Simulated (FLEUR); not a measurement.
# CuO (P-1) in FLEUR: notebook, part 2 of 2

FLEUR MaX-R8.1 (later development tree).

## (4) Band structure, r2SCAN

Changes to inp.xml since step 3:

```diff
@@ -7,5 +7,8 @@
       <cutoffs Kmax="5.16" Gmax="16.0" GmaxXC="16.0" numbands="0"/>
-      <scfLoop itmax="60" minDistance="0.00001" maxIterBroyd="15" imix="Anderson" alpha="0.05" precondParam="0.0" spinf="2.0" sdNocoIR="T"/>
-      <coreElectrons ctail="T" frcor="F" kcrel="0" coretail_lmax="0"/>
-      <xcFunctional name="PBEs" relativisticCorrections="F"/>
+      <scfLoop itmax="80" minDistance="0.0001" maxIterBroyd="30" imix="Anderson" alpha="0.05" precondParam="0.0" spinf="2.0" sdNocoIR="T"/>
+      <coreElectrons ctail="F" frcor="F" kcrel="0" coretail_lmax="0"/>
+      <xcFunctional name="LibXC" relativisticCorrections="F">
+         <LibXCName exchange="mgga_x_r2scan" correlation="mgga_c_r2scan"/>
+         <AuxGGA exchange="117" correlation="130"/>
+      </xcFunctional>
       <magnetism jspins="1"/>
```

The input, crystal.txt:

```
CuO
&input cartesian=F /
2.8795009639  0.0000000000  0.0000000000
0.0390727580  2.8792794796  0.0000000000
0.0174953863  0.0172449008  5.1763391994
1.8897261246
1.0 1.0 1.0

4
29 0.0000000000  0.5000000000  0.0000000000
29 0.5000000000  0.0000000000  0.5000000000
8 0.9984239700  0.0016717800  0.7498871000
8 0.0015760300  0.9983282200  0.2501129000

&kpt div1=9 div2=9 div3=5 gamma=T /
```

Changes to inp.xml (bands) since step 3:

```diff
@@ -7,5 +7,8 @@
       <cutoffs Kmax="5.16" Gmax="16.0" GmaxXC="16.0" numbands="0"/>
-      <scfLoop itmax="60" minDistance="0.00001" maxIterBroyd="15" imix="Anderson" alpha="0.05" precondParam="0.0" spinf="2.0" sdNocoIR="T"/>
-      <coreElectrons ctail="T" frcor="F" kcrel="0" coretail_lmax="0"/>
-      <xcFunctional name="PBEs" relativisticCorrections="F"/>
+      <scfLoop itmax="80" minDistance="0.0001" maxIterBroyd="30" imix="Anderson" alpha="0.05" precondParam="0.0" spinf="2.0" sdNocoIR="T"/>
+      <coreElectrons ctail="F" frcor="F" kcrel="0" coretail_lmax="0"/>
+      <xcFunctional name="LibXC" relativisticCorrections="F">
+         <LibXCName exchange="mgga_x_r2scan" correlation="mgga_c_r2scan"/>
+         <AuxGGA exchange="117" correlation="130"/>
+      </xcFunctional>
       <magnetism jspins="1"/>
```

Potentials or basis: all-electron, FLAPW.

Started as:

```bash
inpgen -f crystal.txt -profile fastHighL
# inp.xml edited to the form shown
fleur_MPI
fleur_MPI   # second run, on inp.xml (bands)
```

What it wrote:

```text
Welcome to FLEUR        (www.flapw.de)
      MaX-Release 8.1          (www.max-centre.eu)
 func_ids         498         497         498         497
 MetaGGA potential functional detected - V_tau will be computed
 Auxiliary Potential for radial basis: exchange=         117  correlation=         130
The functional 'Re-regularized SCAN exchange by Furness et al' is an exchange functional, it belongs to the 'MGGA' family and is defined in the reference(s):
[1] J. W. Furness, A. D. Kaplan, J. Ning, J. P. Perdew, and J. Sun.,  J. Phys. Chem. Lett. 11, 8208-8215 (2020)
[2] J. W. Furness, A. D. Kaplan, J. Ning, J. P. Perdew, and J. Sun.,  J. Phys. Chem. Lett. 11, 9248-9248 (2020)
The functional 'Re-regularized SCAN correlation by Furness et al' is a correlation functional, it belongs to the 'MGGA' family and is defined in the reference(s):
[1] J. W. Furness, A. D. Kaplan, J. Ning, J. P. Perdew, and J. Sun.,  J. Phys. Chem. Lett. 11, 8208-8215 (2020)
[2] J. W. Furness, A. D. Kaplan, J. Ning, J. P. Perdew, and J. Sun.,  J. Phys. Chem. Lett. 11, 9248-9248 (2020)
 Using same functional for VXC and EXC

 ========== k-point set info ==========
 Selected k-point list: default-1
 k-point list type: mesh
 9 x 9 x 5
 Number of k points: 203

 ------------Calculation Setup---------------------------
 Number of MPI-tasks      :            1
 Number of PE/node        :            1
 Number of OMP-threads    :            1
 Most efficient MPI parallelization for:
           1           7          29         203
 Additional eigenvalue parallelization possible
 Number of basis functions:          830
 Approximate size of matrices (H+S) per k-point:         0.010 GB
 --------------------------------------------------------
The functional 'Hammer, Hansen, and Norskov' is an exchange functional, it belongs to the 'GGA' family and is defined in the reference(s):
[1] B. Hammer, L. B. Hansen, and J. K. Nørskov.,  Phys. Rev. B 59, 7413 (1999)
The functional 'Perdew, Burke & Ernzerhof' is a correlation functional, it belongs to the 'GGA' family and is defined in the reference(s):
[1] J. P. Perdew, K. Burke, and M. Ernzerhof.,  Phys. Rev. Lett. 77, 3865 (1996)
[2] J. P. Perdew, K. Burke, and M. Ernzerhof.,  Phys. Rev. Lett. 78, 1396 (1997)
 Using same functional for VXC and EXC
 Using auxiliary GGA potential for the first iteration of MetaGGA calculation.
 Reset of history
 Reset of history
 Iteration:     1   Distance:      50.48771225 me/bohr^3
The functional 'Hammer, Hansen, and Norskov' is an exchange functional, it belongs to the 'GGA' family and is defined in the reference(s):
[1] B. Hammer, L. B. Hansen, and J. K. Nørskov.,  Phys. Rev. B 59, 7413 (1999)
The functional 'Perdew, Burke & Ernzerhof' is a correlation functional, it belongs to the 'GGA' family and is defined in the reference(s):
[1] J. P. Perdew, K. Burke, and M. Ernzerhof.,  Phys. Rev. Lett. 77, 3865 (1996)
[2] J. P. Perdew, K. Burke, and M. Ernzerhof.,  Phys. Rev. Lett. 78, 1396 (1997)
 Using same functional for VXC and EXC
 Iteration:     2   Distance:      38.93905629 me/bohr^3
The functional 'Hammer, Hansen, and Norskov' is an exchange functional, it belongs to the 'GGA' family and is defined in the reference(s):
[1] B. Hammer, L. B. Hansen, and J. K. Nørskov.,  Phys. Rev. B 59, 7413 (1999)
The functional 'Perdew, Burke & Ernzerhof' is a correlation functional, it belongs to the 'GGA' family and is defined in the reference(s):
[1] J. P. Perdew, K. Burke, and M. Ernzerhof.,  Phys. Rev. Lett. 77, 3865 (1996)
[2] J. P. Perdew, K. Burke, and M. Ernzerhof.,  Phys. Rev. Lett. 78, 1396 (1997)
 Using same functional for VXC and EXC
 Iteration:     3   Distance:      32.96413598 me/bohr^3
The functional 'Hammer, Hansen, and Norskov' is an exchange functional, it belongs to the 'GGA' family and is defined in the reference(s):
[1] B. Hammer, L. B. Hansen, and J. K. Nørskov.,  Phys. Rev. B 59, 7413 (1999)
The functional 'Perdew, Burke & Ernzerhof' is a correlation functional, it belongs to the 'GGA' family and is defined in the reference(s):
[1] J. P. Perdew, K. Burke, and M. Ernzerhof.,  Phys. Rev. Lett. 77, 3865 (1996)
[2] J. P. Perdew, K. Burke, and M. Ernzerhof.,  Phys. Rev. Lett. 78, 1396 (1997)
 Using same functional for VXC and EXC
 Iteration:     4   Distance:      20.09069677 me/bohr^3
The functional 'Hammer, Hansen, and Norskov' is an exchange functional, it belongs to the 'GGA' family and is defined in the reference(s):
[1] B. Hammer, L. B. Hansen, and J. K. Nørskov.,  Phys. Rev. B 59, 7413 (1999)
The functional 'Perdew, Burke & Ernzerhof' is a correlation functional, it belongs to the 'GGA' family and is defined in the reference(s):
[1] J. P. Perdew, K. Burke, and M. Ernzerhof.,  Phys. Rev. Lett. 77, 3865 (1996)
[2] J. P. Perdew, K. Burke, and M. Ernzerhof.,  Phys. Rev. Lett. 78, 1396 (1997)
 Using same functional for VXC and EXC
 Iteration:     5   Distance:      16.18364671 me/bohr^3
The functional 'Hammer, Hansen, and Norskov' is an exchange functional, it belongs to the 'GGA' family and is defined in the reference(s):
[... 81 lines left out ...]
 Using same functional for VXC and EXC
 Iteration:    17   Distance:       0.00046529 me/bohr^3
The functional 'Hammer, Hansen, and Norskov' is an exchange functional, it belongs to the 'GGA' family and is defined in the reference(s):
[1] B. Hammer, L. B. Hansen, and J. K. Nørskov.,  Phys. Rev. B 59, 7413 (1999)
The functional 'Perdew, Burke & Ernzerhof' is a correlation functional, it belongs to the 'GGA' family and is defined in the reference(s):
[1] J. P. Perdew, K. Burke, and M. Ernzerhof.,  Phys. Rev. Lett. 77, 3865 (1996)
[2] J. P. Perdew, K. Burke, and M. Ernzerhof.,  Phys. Rev. Lett. 78, 1396 (1997)
 Using same functional for VXC and EXC
 Iteration:    18   Distance:       0.00018892 me/bohr^3
The functional 'Hammer, Hansen, and Norskov' is an exchange functional, it belongs to the 'GGA' family and is defined in the reference(s):
[1] B. Hammer, L. B. Hansen, and J. K. Nørskov.,  Phys. Rev. B 59, 7413 (1999)
The functional 'Perdew, Burke & Ernzerhof' is a correlation functional, it belongs to the 'GGA' family and is defined in the reference(s):
[1] J. P. Perdew, K. Burke, and M. Ernzerhof.,  Phys. Rev. Lett. 77, 3865 (1996)
[2] J. P. Perdew, K. Burke, and M. Ernzerhof.,  Phys. Rev. Lett. 78, 1396 (1997)
 Using same functional for VXC and EXC
 Iteration:    19   Distance:       0.00010264 me/bohr^3
The functional 'Hammer, Hansen, and Norskov' is an exchange functional, it belongs to the 'GGA' family and is defined in the reference(s):
[1] B. Hammer, L. B. Hansen, and J. K. Nørskov.,  Phys. Rev. B 59, 7413 (1999)
The functional 'Perdew, Burke & Ernzerhof' is a correlation functional, it belongs to the 'GGA' family and is defined in the reference(s):
[1] J. P. Perdew, K. Burke, and M. Ernzerhof.,  Phys. Rev. Lett. 77, 3865 (1996)
[2] J. P. Perdew, K. Burke, and M. Ernzerhof.,  Phys. Rev. Lett. 78, 1396 (1997)
 Using same functional for VXC and EXC
 Iteration:    20   Distance:       0.00001014 me/bohr^3

 ********************************************************************
 Run finished successfully
 Stop message:
   all done
 ********************************************************************
```

Run time: 20 min. Hardware: 1 thread of Arm Neoverse V1, shared host; peak memory 0.29 GiB.

Results:

| Quantity | Value |
| --- | --- |
| Free energy | -94176.2335 eV |
| Band gap along the path | none (metal or under the smearing width) |
| Valence electrons inside the program's atomic spheres | Cu 17.07; O 4.66 (radii Cu 1.9, O 1.45 bohr) |

Levels at the corners of the path, in eV from the Fermi level:
```
point  band 21  band 22  band 23  band 24  band 25  band 26  band 27  band 28  band 29  band 30
    Γ    -2.65    -2.64    -2.56    -2.28     0.66     0.69     1.73     6.60     7.77    14.18
    Y    -2.62    -2.61    -1.57    -1.36    -1.35     1.24     2.38     7.44    10.36    10.63
    F    -2.21    -2.21    -1.58    -1.58    -0.45    -0.40     4.20     4.28    11.45    11.48
    L    -2.21    -2.21    -1.58    -1.58    -0.42    -0.42     4.24     4.25    11.45    11.48
    I    -2.21    -2.21    -1.58    -1.58    -0.42    -0.42     4.24     4.25    11.46    11.48
   I1    -2.21    -2.21    -1.58    -1.58    -0.42    -0.42     4.24     4.25    11.46    11.48
    Z    -2.60    -2.60    -1.76    -1.75     0.11     0.11     3.86     3.86    12.17    12.19
   F1    -2.21    -2.21    -1.58    -1.58    -0.45    -0.40     4.20     4.28    11.45    11.48
    Y    -2.62    -2.61    -1.57    -1.36    -1.35     1.24     2.38     7.44    10.36    10.63
   X1    -2.62    -2.61    -1.57    -1.36    -1.35     1.24     2.39     7.43    10.36    10.64
    X    -2.62    -2.61    -1.57    -1.36    -1.35     1.24     2.39     7.43    10.36    10.64
    Γ    -2.65    -2.64    -2.56    -2.28     0.66     0.69     1.73     6.60     7.77    14.18
    N    -2.57    -2.16    -1.76    -1.71     0.25     0.46     3.79     6.42     7.09    11.73
    M    -2.71    -2.64    -2.25    -1.97    -0.13     0.68     4.51     6.36     8.85     9.63
    Γ    -2.65    -2.64    -2.56    -2.28     0.66     0.69     1.73     6.60     7.77    14.18
```

Core levels (eV from the Fermi level):
```csv
atom,levels
1 Cu,"1s1/2 -8847.4, 2s1/2 -1060.0, 2p1/2 -927.9, 2p3/2 -907.4"
2 Cu,"1s1/2 -8847.4, 2s1/2 -1060.0, 2p1/2 -927.9, 2p3/2 -907.4"
3 O,1s1/2 -506.8
4 O,1s1/2 -506.8
```

Caveat: the meta-GGA is that of a development version, with a GGA for the radial functions and cores and without core tails; the run has no spin polarisation; semilocal functionals often make such compounds metallic where correlation or magnetic order opens a gap, which also shifts bond lengths.
